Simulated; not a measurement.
# SnPt: a hydrostatic pressure series

The task here is to estimate one member of a computed series from the others.

Program: an electronic-structure code. Level of theory: DFT PBEsol, scalar-relativistic, plane waves, PAW. These are calculated values, not measurements.

1 further run of the same task is left out (set aside as unsound or not needed).

## The structure to begin with

The structure is hexagonal, space group P6_3/mmc (No. 194). Conventional cell: a = 4.124 Å, b = 4.124 Å, c = 5.439 Å, α = 90.00°, β = 90.00°, γ = 120.00°. Around Sn (site symmetry -6m2) lie 6 Pt at 2.74 Å. Around Pt (site symmetry -3m) lie 2 Pt at 2.72 Å and 6 Sn at 2.74 Å.

Coordinates:

```cif
data_structure
_symmetry_space_group_name_H-M 'P6_3/mmc'
_symmetry_Int_Tables_number 194
_cell_length_a 4.1241
_cell_length_b 4.1241
_cell_length_c 5.4392
_cell_angle_alpha 90.000
_cell_angle_beta 90.000
_cell_angle_gamma 120.000
_cell_volume 80.12
loop_
_atom_site_label
_atom_site_type_symbol
_atom_site_symmetry_multiplicity
_atom_site_Wyckoff_symbol
_atom_site_fract_x
_atom_site_fract_y
_atom_site_fract_z
_atom_site_occupancy
Sn1 Sn 2 c 0.33333 0.66667 0.25000 1
Pt1 Pt 2 a 0.00000 0.00000 0.00000 1
```

It is the result of an earlier relaxation at this level (volume 20.03 Å³/atom; gap on the mesh: none (metal)).

The first run:

Input file input.yaml:

```yaml
crystal:
  lattice:
    - [4.1505508014, 0.0, 0.0]
    - [-2.0752754007, 3.5944824337, 0.0]
    - [0.0, 0.0, 5.4740944934]
  atoms:
    - { symbol: Sn, position: [0.3333333333, 0.6666666667, 0.25] }
    - { symbol: Sn, position: [0.6666666667, 0.3333333333, 0.75] }
    - { symbol: Pt, position: [0.0, 0.0, 0.0] }
    - { symbol: Pt, position: [0.0, 0.0, 0.5] }
basis:
  ecutwfc: 420
kpoints:
  mp_grid: { grid: [12, 12, 8] }
hamiltonian:
  xc: pbesol
scf:
  occupations: { method: gaussian, width: 0.1 }
output:
  forces: true
  stress: true
  eigenvalues: true
relax:
  adjacent_minimum: "off"
  f_tol: 0.008
  max_steps: 50
  cell: { stress_tol: 0.08, p_target: -2.0 }
```

Started as:

```sh
$ dft run input.yaml --threads 1 --pin off --max-ram 2560MiB --backend cpu --events-out ev --progress --plain --runs-dir out
```

Steps of the session up to this table: Relaxing at -2 GPa; 2 GPa; Target pressure 5 GPa; Relaxing at 10 GPa; 20 GPa; Relaxing at 40 GPa.

One of the session's tables, all rows but one given; the rest of the session is left out.

Lengths are those of the vectors of the cell that was run:

```
P (GPa)  V (Å³/atom)  a (Å)  b (Å)  c (Å)  ΔH (eV/atom)
     -2        20.32  4.147  4.147  5.458        -0.252
      0        20.03  4.124  4.124  5.439         0.000
      2        19.77  4.103  4.103  5.423         0.248
      5            ?      ?      ?      ?             ?
     10        18.89  4.032  4.032  5.366         1.212
     20        18.04  3.962  3.962  5.309         2.364
     40        16.82  3.857  3.857  5.223         4.535
```

Q: Estimate the row for P (GPa) = 5 from the others.

Worked estimate for «V (Å³/atom)». A straight line through the neighbours (2, 19.77) and (10, 18.89) gives 19.77 + (18.89 − 19.77) × (5 − 2) / (10 − 2) = 19.44; a parabola fitted to 4 rows on both sides gives 19.42.

As computed: V (Å³/atom): 19.40; a (Å): 4.074; b (Å): 4.074; c (Å): 5.400; ΔH (eV/atom): 0.615. In «V (Å³/atom)» the line misses by +0.04 and the parabola by +0.02.

ΔH is E + PV over the energy at zero pressure; a, b and c are the vectors of the computed cell. 

To keep in mind: Other structures may take over in this range; these runs cannot find them.

Run times: 7 timed runs behind this (inputs of 4 atoms) needed 83 s to 2.1 min of wall time each (median 1.7 min), on one thread of Arm Neoverse N1 or Arm Neoverse V2. For example: PBEsol cell relaxation, 83 s. The hosts were shared with other jobs. The program was a development build.
